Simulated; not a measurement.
# PbSe: further runs

The runs below take PbSe through band structure, single point, equation of state, with r2SCAN, LDA.

Program: an electronic-structure code. These are calculated values, not measurements. Logs are shortened: lines on timing, memory, paths and dates and some standing lists are left out, and cuts for length are marked.

## (1) Starting point

The cell holds a slab with vacuum, 4 atoms: a = 4.415 Å, b = 4.415 Å, c = 12.399 Å, α = 100.23°, β = 100.23°, γ = 90.13°.

## (2) Band structure, r2SCAN

Input file input.yaml:

```yaml
crystal:
  lattice:
    - [4.4148899595, 0.0, 0.0]
    - [-0.0103110241, 4.4148779187, 0.0]
    - [-2.2022894676, -2.2074389594, 12.000799]
  atoms:
    - { symbol: Pb, position: [0.80684, 0.807304, 0.618443] }
    - { symbol: Pb, position: [0.185454, 0.19981, 0.382376] }
    - { symbol: Se, position: [0.287332, 0.323146, 0.623194] }
    - { symbol: Se, position: [0.684266, 0.699895, 0.377965] }
hamiltonian:
  xc: r2scan
  pseudopotentials: { kind: paw }
kpoints:
  mp_grid: { grid: [6, 6, 3] }
  band_path:
    path:
      - [[0.0, 0.0, 0.0], [0.5, -0.5, 0.0], [0.518042762, -0.481957238, -0.018042762], [0.5157862591, 0.4842137409, -0.5], [0.5, 0.5, -0.5], [0.0, 0.0, 0.0], [0.0, 0.0, -0.5], [0.4842137409, -0.4842137409, -0.5], [0.5, -0.5, -0.2672569819], [0.518042762, -0.481957238, -0.018042762]]
      - [[0.481957238, 0.481957238, -0.981957238], [0.0, 0.0, -0.5]]
      - [[0.5, 0.5, -0.5], [0.5, 0.5, -0.7327430181]]
      - [[0.5, -0.5, -0.2672569819], [0.5, -0.5, 0.0]]
      - [[0.5, 0.0, -0.5], [0.0, 0.0, 0.0]]
    npoints: 14
scf:
  occupations: { method: fermi_dirac, width: 0.05 }
  n_extra_bands: 10
output:
  forces: true
  stress: true
  eigenvalues: true
  fatbands: true
```

Potentials or basis: built-in PAW.

Launch:

```bash
$ dft run input.yaml --threads 2 --pin off --max-ram 5632MiB --backend cpu --events-out ev --progress --plain --runs-dir out
```

The program printed:

```text
Warning: RAYON_NUM_THREADS=2 ignored (pool sized by the plan → 2); use --threads N
scf.n_extra_bands = 10 over 30 filled bands (N_el = 60.0): the run solves 40 bands
Engine: dft, x86_64-unknown-linux-gnu
Pseudopotentials: kind: paw
Pseudopotential: Pb, paw, valence charge 14, recommended cutoff 500 eV (meta_gga), Pb.paw
Pseudopotential: Se, paw, valence charge 16, recommended cutoff 500 eV (meta_gga), Se.paw
Functional definition: r2SCAN
  parameter k0 = 0.174
  parameter k1 = 0.065
  parameter a1 = 4.9479
  exchange = r2scan_x(k0 = k0, k1 = k1, a1 = a1)
  correlation = r2scan_c
Crystal: 4 atoms, lattice volume = 233.910 Å³
Basis set: ecut = 500 eV, 5879 PW (Γ), exchange–correlation on 144×144×384 points (64 copies of the dense FFT grid, shifted against one another)
Bands: 40, of which v1, the nominal top of the filled ones, is band 30 counted from 1 (29 counted from 0)
Symmetry: 1 space group operations
Space group: P1 (ITA 1), of the structure as read, at distance tolerance 6.2e-5 Å
k-points: 56 of 108 (time reversal used)
Non-local potential: Pb, projectors of the file, l = 0: 2, l = 1: 2, l = 2: 2, l = 3: 2
Non-local potential: Se, projectors of the file, l = 0: 2, l = 1: 2, l = 2: 3, l = 3: 1
PAW form: soft (Blöchl's): semilocal exchange-correlation on the pseudo side does not see the compensation charge
PAW frozen core: Pb, regenerated for the run's functional (the file was generated under x = pbe(κ = 0.804, μ = 0.2195149727645171), c = pbe(β = 0.06672455060314922))
PAW frozen core: Se, regenerated for the run's functional (the file was generated under x = pbe(κ = 0.804, μ = 0.2195149727645171), c = pbe(β = 0.06672455060314922))
PAW one-centre angular grid: Pb, 590 points (default); XC on 160 Gauss nodes
PAW one-centre angular grid: Se, 590 points (default); XC on 160 Gauss nodes
Initial density: superposition of atomic densities (neutral atoms: chi_scale 0, normalization atom), corrected by the library's trained network
Initial wavefunctions: pseudopotential atomic-orbital guess
Functional: x = r2scan, c = r2scan; τ floored in thin density (d = 2e-4 eV/Å³)
SCF iter   1: F=—  HF=-34800.232421 eV  |F-HF|=—  |Δ(HF+E_count)|=         —  Δρ=4.62e-3  dr2=7.30e-2  dr2_τ=9.44e-3  ethr=1.77e-3  ⟨swp⟩=8.8  Hψ=11383  notcnv=0  defer=18
preconditioner: auto → Resta (q_TF=auto, 2.175 Å⁻¹)  ε∞=1.9  [insulator: Δε(μ)=1.900 eV  Ē_g=16.104 eV  σ=0.050 eV  W_gap=1.00  n_scr=44 (ndim 8)  ℏωp=15.4 eV  f_vac=0.461  D(μ)=0.00/eV (n_scr^D=0)  ε∞_Penn≈1.9  vacuum switching on, ρ_ref=1.9e-2 e/Å³]
SCF iter   2: F=—  HF=-34800.222230 eV  |F-HF|=—  |Δ(HF+E_count)|=   1.02e-2  Δρ=1.64e-3  dr2=5.84e-3  dr2_τ=5.97e-4  ethr=1.22e-4  ⟨swp⟩=3.2  Hψ=4772  notcnv=0  defer=169
SCF iter   3: F=—  HF=-34800.223165 eV  |F-HF|=—  |Δ(HF+E_count)|=   9.35e-4  Δρ=5.46e-4  dr2=8.70e-4  dr2_τ=3.34e-5  ethr=9.74e-6  ⟨swp⟩=2.1  Hψ=3641  notcnv=0  defer=169
SCF iter   4: F=—  HF=-34800.223606 eV  |F-HF|=—  |Δ(HF+E_count)|=   4.41e-4  Δρ=2.06e-4  dr2=8.38e-5  dr2_τ=2.98e-6  ethr=1.45e-6  ⟨swp⟩=2.0  Hψ=2862  notcnv=0  defer=169
SCF iter   5: F=—  HF=-34800.223754 eV  |F-HF|=—  |Δ(HF+E_count)|=   1.48e-4  Δρ=5.61e-5  dr2=4.09e-5  dr2_τ=4.76e-7  ethr=1.40e-7  ⟨swp⟩=2.9  Hψ=3968  notcnv=0  defer=169
SCF iter   6: F=—  HF=-34800.223748 eV  |F-HF|=—  |Δ(HF+E_count)|=   5.38e-6  Δρ=2.35e-5  dr2=2.06e-6  dr2_τ=6.28e-8  ethr=6.82e-8  ⟨swp⟩=2.0  Hψ=2322  notcnv=0  defer=169
SCF iter   7: F=—  HF=-34800.223751 eV  |F-HF|=—  |Δ(HF+E_count)|=   2.43e-6  Δρ=6.02e-6  dr2=1.04e-7  dr2_τ=6.96e-9  ethr=3.43e-9  ⟨swp⟩=2.0  Hψ=2634  notcnv=0  defer=169
SCF iter   8: F=-34800.223751 eV  HF=-34800.223751 eV  |F-HF|=6.66e-9  |Δ(HF+E_count)|=   2.56e-7  Δρ=1.84e-6  dr2=9.89e-9  dr2_τ=2.94e-10  ethr=1.67e-10  ⟨swp⟩=11.7  Hψ=11184  notcnv=0
SCF 1 converged in 8 iterations: F = -34800.223751 eV  dr2 = 9.89e-9
NSCF: frozen V_eff on 187 k-points
SCF converged after 8 iterations
Free energy (F): -34800.223751 eV
Harris-Foulkes:  -34800.223751 eV  (|F-HF|=6.66e-9)
Internal energy: -34800.223751 eV  (E = F + TS)
E sigma→0 (E₀):  -34800.223751 eV
Fermi energy:    2.504891 eV
--- Per-component energies (eV) ---
  E_band       = -1288.955244
  E_kinetic    = 808.671407
  E_local      = -17628.589692  (includes V_loc(G=0)·N_el)
  E_nonlocal   = -489.308604
  E_hartree    = 8377.819333
  E_xc         = -612.528829
  E_vxc        = -500.870395  (∫ρ·V_xc dr)
  E_paw        = -24713.644314  (= ΣΔE_a)
  E_vpaw       = -266.434779  (= ΣTr[D̂ρ^β])
  E_aug_tail   = -0.000379  (compensation charges beyond the density's cutoff)
  E_vtau       = 31.938178  (kinetic-family band-sum trace: ∫τ·v_τ [+ j·A + Jᵃ·Aᵃ] dr)
  E_ewald      = -541.044138
  E_core_change = -1.598536  (= ΣΔE_core)
  E_smearing   = -0.000000  (= −TS)
  E_closure    = -0.000000  (closes the sum)
  Σ components = -34800.223751   (vs F -34800.223751, Δ=0.00e0)
--- Forces (eV/Å), atoms counted from 1 ---
  atom   1  Pb     0.00629664     0.01273691    -0.32329505
  atom   2  Pb    -0.00459826    -0.01498341     0.34747363
  atom   3  Se     0.06641784     0.00392553    -0.38860590
  atom   4  Se    -0.06811440    -0.00168063     0.36444155
  max |Σ_I F_I| component: 1.42e-5 eV/Å
--- Stress (GPa, compression-positive) ---
       -0.660137       0.016479       0.146159
        0.016479      -0.668826       0.032558
        0.146159       0.032558      -1.409667
  P = ⅓ Tr σ = -0.9129 GPa (-9.129 kbar)
--- Band table (eV; the first three rows and the last of 56) ---
  k-point 0: bands = ["-45.6939", "-45.6921", "-45.6899", "-45.6898", "-45.6879", "-45.6875", "-45.6863", "-45.6855", "-45.6842", "-45.6823", "-15.4969", "-15.4240", "-15.4043", "-15.4025", "-15.4018", "-15.3984", "-15.3956", "-15.3740", "-15.3643", "-15.3619", "-11.4598", "-10.4450", "-5.5608", "-4.7309", "-1.3653", "-0.7749", "-0.7570", "0.1618", "0.1774", "1.0707", "3.9456", "5.9392", "6.5206", "6.7328", "6.9034", "7.0108", "7.5305", "7.5818", "8.4264", "8.8773"]
  k-point 1: bands = ["-45.6939", "-45.6921", "-45.6899", "-45.6898", "-45.6879", "-45.6875", "-45.6863", "-45.6855", "-45.6842", "-45.6823", "-15.4969", "-15.4240", "-15.4043", "-15.4025", "-15.4018", "-15.3984", "-15.3956", "-15.3740", "-15.3643", "-15.3619", "-11.4598", "-10.4450", "-5.5608", "-4.7309", "-1.3642", "-0.7749", "-0.7570", "0.1618", "0.1774", "1.0693", "3.8815", "6.3341", "6.5205", "6.7586", "6.9035", "7.0110", "7.5303", "7.5817", "7.8120", "8.4287"]
  k-point 2: bands = ["-45.6939", "-45.6921", "-45.6899", "-45.6898", "-45.6879", "-45.6875", "-45.6863", "-45.6855", "-45.6842", "-45.6823", "-15.4855", "-15.4191", "-15.4070", "-15.4043", "-15.4026", "-15.4012", "-15.3906", "-15.3769", "-15.3660", "-15.3629", "-11.3340", "-10.4119", "-5.8742", "-5.1099", "-1.2389", "-0.5467", "-0.4346", "0.3443", "0.5822", "1.0052", "3.9228", "5.4900", "5.9943", "6.0888", "6.2561", "6.7259", "6.7607", "7.8469", "8.7669", "9.0966"]
  k-point 55: bands = ["-45.6939", "-45.6921", "-45.6899", "-45.6898", "-45.6879", "-45.6875", "-45.6863", "-45.6854", "-45.6842", "-45.6822", "-15.4950", "-15.4857", "-15.4128", "-15.4124", "-15.3949", "-15.3839", "-15.3809", "-15.3674", "-15.3654", "-15.3561", "-10.2649", "-10.2595", "-5.6949", "-5.6880", "-2.3700", "-2.3503", "-1.2013", "-1.1888", "0.1645", "0.1772", "5.3996", "5.4222", "7.1462", "7.1646", "7.4775", "7.5120", "8.3183", "8.3364", "9.4488", "9.6962"]
```

Wall time 2.4 min (2 threads of Intel Xeon at 2.70GHz, shared host); peak memory 1.6 GiB.

What came out:

```yaml
Free_energy: -34800.2238 eV
Largest_force: 0.394 eV/Å
Band_gap_on_the_k_mesh: 1.87 eV, direct
Band_gap_along_the_path: 1.64 eV, direct
```

Forces on the atoms (eV/Å):
```
Pb   0.006  0.013 -0.323
Pb  -0.005 -0.015  0.347
Se   0.066  0.004 -0.389
Se  -0.068 -0.002  0.364
```

Stress tensor (GPa, compression positive):
```
-0.66  0.02  0.15
 0.02 -0.67  0.03
 0.15  0.03 -1.41
```

Levels at the corners of the path, in eV from the valence-band top:
```csv
point,band 28,band 29,band 30,band 31,band 32,band 33
Γ,-1.55,-1.53,-0.64,2.24,4.23,4.81
Y,-2.90,-1.54,-1.53,3.69,3.72,5.43
C,-2.88,-1.54,-1.53,3.67,3.72,5.44
D,-2.88,-1.55,-1.53,3.68,3.71,5.44
X,-2.90,-1.54,-1.53,3.69,3.71,5.43
Γ,-1.55,-1.53,-0.64,2.24,4.23,4.81
Z,-1.55,-1.53,-0.64,2.15,4.81,4.82
D1,-2.88,-1.55,-1.53,3.68,3.71,5.44
H,-2.90,-1.54,-1.53,3.69,3.72,5.44
C,-2.88,-1.54,-1.53,3.67,3.72,5.44
C1,-2.88,-1.54,-1.53,3.67,3.72,5.44
Z,-1.55,-1.53,-0.64,2.15,4.81,4.82
X,-2.90,-1.54,-1.53,3.69,3.71,5.43
H1,-2.90,-1.54,-1.53,3.69,3.72,5.44
H,-2.90,-1.54,-1.53,3.69,3.72,5.44
Y,-2.90,-1.54,-1.53,3.69,3.72,5.43
L,-0.99,-0.17,-0.16,1.74,1.77,2.58
Γ,-1.55,-1.53,-0.64,2.24,4.23,4.81
```

Caveat: the k mesh misses the band edges, so the gap on the mesh is wider than the one along the path; spin-orbit coupling is left out, which as a rule narrows the gap of such compounds by several tenths of an eV; the PAW data sets come from PBE, with cores solved anew for the run's functional, which leaves a small shift of forces and pressure.

## (3) Single point, LDA, 54.97 Å³/atom (volume scaled by 0.94)

Input file input.yaml:

```yaml
crystal:
  lattice:
    - [4.3247648758, 0.0, 0.0]
    - [-0.010100536, 4.3247530808, 0.0]
    - [-2.1573321698, -2.1623765405, 11.7558159939]
  atoms:
    - { symbol: Pb, position: [0.80684, 0.807304, 0.618443] }
    - { symbol: Pb, position: [0.185454, 0.19981, 0.382376] }
    - { symbol: Se, position: [0.287332, 0.323146, 0.623194] }
    - { symbol: Se, position: [0.684266, 0.699895, 0.377965] }
hamiltonian:
  xc: lda
  pseudopotentials: { kind: paw }
kpoints:
  mp_grid: { grid: [6, 6, 3] }
scf:
  occupations: { method: fermi_dirac, width: 0.05 }
output:
  forces: true
  stress: true
  eigenvalues: true
```

Potentials or basis: built-in PAW.

Launch:

```bash
$ dft run input.yaml --threads 2 --pin off --max-ram 5632MiB --backend cpu --events-out ev --progress --plain --runs-dir out
```

It took 18 s on 2 threads of Intel Xeon at 2.70GHz, shared host; peak memory 0.63 GiB.

The run converged. Its results:

- Free energy: -33972.6722 eV
- Largest force: 0.289 eV/Å
- Band gap on the k mesh: 1.47 eV, direct

Caveat: odd divisions of the mesh miss points on the zone boundary, where band edges often lie, so the gap on the mesh can be too wide; spin-orbit coupling is left out, which as a rule narrows the gap of such compounds by several tenths of an eV; the PAW data sets come from PBE, with cores solved anew for the run's functional, which leaves a small shift of forces and pressure.

## (4) Single point, LDA, 56.14 Å³/atom (volume scaled by 0.96)

Changes to input.yaml since step 3:

```diff
@@ -2,5 +2,5 @@
   lattice:
-    - [4.3247648758, 0.0, 0.0]
-    - [-0.010100536, 4.3247530808, 0.0]
-    - [-2.1573321698, -2.1623765405, 11.7558159939]
+    - [4.35522197, 0.0, 0.0]
+    - [-0.0101716689, 4.3552100919, 0.0]
+    - [-2.1725251505, -2.177605046, 11.8386061582]
   atoms:
```

Launch:

```bash
$ dft run input.yaml --threads 2 --pin off --max-ram 5632MiB --backend cpu --events-out ev --progress --plain --runs-dir out
```

Wall time 15 s (2 threads of Intel Xeon at 2.70GHz, shared host); peak memory 0.63 GiB.

The run converged. Its results:

| Item | Value |
| --- | --- |
| Free energy | -33972.6364 eV |
| Largest force | 0.390 eV/Å |
| Band gap on the k mesh | 1.47 eV, direct |

Caveat: odd divisions of the mesh miss points on the zone boundary, where band edges often lie, so the gap on the mesh can be too wide; spin-orbit coupling is left out, which as a rule narrows the gap of such compounds by several tenths of an eV; the PAW data sets come from PBE, with cores solved anew for the run's functional, which leaves a small shift of forces and pressure.

## (5) Single point, LDA, 57.31 Å³/atom (volume scaled by 0.98)

Changes to input.yaml since step 4:

```diff
@@ -2,5 +2,5 @@
   lattice:
-    - [4.35522197, 0.0, 0.0]
-    - [-0.0101716689, 4.3552100919, 0.0]
-    - [-2.1725251505, -2.177605046, 11.8386061582]
+    - [4.3852589327, 0.0, 0.0]
+    - [-0.0102418205, 4.3852469728, 0.0]
+    - [-2.187508556, -2.1926234864, 11.920254298]
   atoms:
```

Launch:

```bash
$ dft run input.yaml --threads 2 --pin off --max-ram 5632MiB --backend cpu --events-out ev --progress --plain --runs-dir out
```

Wall time 19 s (2 threads of Intel Xeon at 2.70GHz, shared host); peak memory 0.65 GiB.

The run converged. Its results:

```yaml
Free_energy: -33972.5874 eV
Largest_force: 0.485 eV/Å
Band_gap_on_the_k_mesh: 1.47 eV, direct
```

Caveat: odd divisions of the mesh miss points on the zone boundary, where band edges often lie, so the gap on the mesh can be too wide; spin-orbit coupling is left out, which as a rule narrows the gap of such compounds by several tenths of an eV; the PAW data sets come from PBE, with cores solved anew for the run's functional, which leaves a small shift of forces and pressure.

## (6) Single point, LDA, 58.48 Å³/atom

Changes to input.yaml since step 5:

```diff
@@ -2,5 +2,5 @@
   lattice:
-    - [4.3852589327, 0.0, 0.0]
-    - [-0.0102418205, 4.3852469728, 0.0]
-    - [-2.187508556, -2.1926234864, 11.920254298]
+    - [4.4148899595, 0.0, 0.0]
+    - [-0.0103110241, 4.4148779187, 0.0]
+    - [-2.2022894676, -2.2074389594, 12.000799]
   atoms:
```

Potentials or basis: built-in PAW.

Launch:

```bash
$ dft run input.yaml --threads 2 --pin off --max-ram 5632MiB --backend cpu --events-out ev --progress --plain --runs-dir out
```

Run time: 19 s. Hardware: 2 threads of Intel Xeon at 2.70GHz, shared host; peak memory 0.65 GiB.

It converged, with:

```
Free energy            : -33972.5268 eV
Largest force          : 0.574 eV/Å
Band gap on the k mesh : 1.47 eV, direct
```

Caveat: odd divisions of the mesh miss points on the zone boundary, where band edges often lie, so the gap on the mesh can be too wide; spin-orbit coupling is left out, which as a rule narrows the gap of such compounds by several tenths of an eV; the PAW data sets come from PBE, with cores solved anew for the run's functional, which leaves a small shift of forces and pressure.

## (7) Single point, LDA, 59.65 Å³/atom (volume scaled by 1.02)

Changes to input.yaml since step 6:

```diff
@@ -2,5 +2,5 @@
   lattice:
-    - [4.4148899595, 0.0, 0.0]
-    - [-0.0103110241, 4.4148779187, 0.0]
-    - [-2.2022894676, -2.2074389594, 12.000799]
+    - [4.4441284934, 0.0, 0.0]
+    - [-0.010379311, 4.4441163729, 0.0]
+    - [-2.2168745911, -2.2220581865, 12.0802768063]
   atoms:
@@ -21 +21,5 @@
   eigenvalues: true
+  write_density: true
+  write_potential: true
+  elf: true
+  volumetric_format: npy
```

Launch:

```bash
$ dft run input.yaml --threads 2 --pin off --max-ram 5632MiB --backend cpu --events-out ev --progress --plain --runs-dir out
```

Wall time 24 s (2 threads of Intel Xeon at 2.70GHz, shared host); peak memory 0.67 GiB.

Results (log left out):

```yaml
Free_energy: -33972.4558 eV
Largest_force: 0.655 eV/Å
Band_gap_on_the_k_mesh: 1.46 eV, direct
```

Caveat: odd divisions of the mesh miss points on the zone boundary, where band edges often lie, so the gap on the mesh can be too wide; spin-orbit coupling is left out, which as a rule narrows the gap of such compounds by several tenths of an eV; the PAW data sets come from PBE, with cores solved anew for the run's functional, which leaves a small shift of forces and pressure.

## (8) Single point, LDA, 60.82 Å³/atom (volume scaled by 1.04)

Changes to input.yaml since step 7:

```diff
@@ -2,5 +2,5 @@
   lattice:
-    - [4.4441284934, 0.0, 0.0]
-    - [-0.010379311, 4.4441163729, 0.0]
-    - [-2.2168745911, -2.2220581865, 12.0802768063]
+    - [4.4729872793, 0.0, 0.0]
+    - [-0.010446711, 4.47297508, 0.0]
+    - [-2.231270284, -2.2364875401, 12.1587223602]
   atoms:
@@ -21,5 +21 @@
   eigenvalues: true
-  write_density: true
-  write_potential: true
-  elf: true
-  volumetric_format: npy
```

Launch:

```bash
$ dft run input.yaml --threads 2 --pin off --max-ram 5632MiB --backend cpu --events-out ev --progress --plain --runs-dir out
```

It took 20 s on 2 threads of Intel Xeon at 2.70GHz, shared host; peak memory 0.66 GiB.

It converged, with:

* Free energy: -33972.3757 eV
* Largest force: 0.730 eV/Å
* Band gap on the k mesh: 1.46 eV, direct

Caveat: odd divisions of the mesh miss points on the zone boundary, where band edges often lie, so the gap on the mesh can be too wide; spin-orbit coupling is left out, which as a rule narrows the gap of such compounds by several tenths of an eV; the PAW data sets come from PBE, with cores solved anew for the run's functional, which leaves a small shift of forces and pressure.

## (9) Single point, LDA, 61.99 Å³/atom (volume scaled by 1.06)

Changes to input.yaml since step 8:

```diff
@@ -2,5 +2,5 @@
   lattice:
-    - [4.4729872793, 0.0, 0.0]
-    - [-0.010446711, 4.47297508, 0.0]
-    - [-2.231270284, -2.2364875401, 12.1587223602]
+    - [4.5014784123, 0.0, 0.0]
+    - [-0.0105132524, 4.5014661353, 0.0]
+    - [-2.2454825799, -2.2507330677, 12.2361685397]
   atoms:
```

Potentials or basis: built-in PAW.

Launch:

```bash
$ dft run input.yaml --threads 2 --pin off --max-ram 5632MiB --backend cpu --events-out ev --progress --plain --runs-dir out
```

Run time: 20 s. Hardware: 2 threads of Intel Xeon at 2.70GHz, shared host; peak memory 0.68 GiB.

Results (log left out):

```
Free energy            : -33972.2875 eV
Largest force          : 0.800 eV/Å
Band gap on the k mesh : 1.46 eV, direct
```

Caveat: odd divisions of the mesh miss points on the zone boundary, where band edges often lie, so the gap on the mesh can be too wide; spin-orbit coupling is left out, which as a rule narrows the gap of such compounds by several tenths of an eV; the PAW data sets come from PBE, with cores solved anew for the run's functional, which leaves a small shift of forces and pressure.

## (10) Equation of state, LDA

Potentials or basis: built-in PAW.

No new run: the results of the series are fitted here.

Results:

```
Equilibrium volume                        : 52.93 Å³/atom (rough: see the caveat)
Bulk modulus at fixed shape and positions : 28 GPa (rough)
```

Energy against volume, from the lowest point:
| volume (Å³/atom) | energy (meV/atom) |
| --- | --- |
| 54.969 | 0.00 |
| 56.138 | 8.96 |
| 57.308 | 21.20 |
| 58.477 | 36.36 |
| 59.647 | 54.10 |
| 60.817 | 74.12 |
| 61.986 | 96.17 |

Caveat: the minimum lies near or beyond the end of the volumes run; the cell was scaled at fixed shape and fractional positions, which overstates the stiffness of a crystal with free parameters, most of all of layers and chains. The run has no spin-orbit coupling, so splittings on Pb are missing.
